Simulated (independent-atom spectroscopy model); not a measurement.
Simulated microprobe data: single-scattering Monte Carlo (8000 tracks, Dirac elastic cross sections, Joy-Luo stopping), k-ratios against notional pure-element standards, absorption on the way out, no fluorescence or Coster-Kronig feeding. H to Be give no line.

Problem. At 20 keV and take-off angle 40° a compound of density 21.13 g/cm³ gives the k-ratios Ir Mα 0.334, W Lα 0.489. It holds only these elements. What is its simplest formula?

Solution. The composition follows by iterating the matrix correction: IrW, with mass fractions Ir 51.1 %, W 48.9 %. The matrix corrections, mass fraction over k-ratio, are Ir 1.53, W 1.00; the escaping fractions of the generated X-rays are Ir 0.42, W 0.95.

Run: 0.78 s of CPU time on 1 thread of Intel(R) Xeon(R) Processor @ 2.60GHz (shared host), peak memory 0.87 GiB. The time includes the standards where they had not yet been cached.
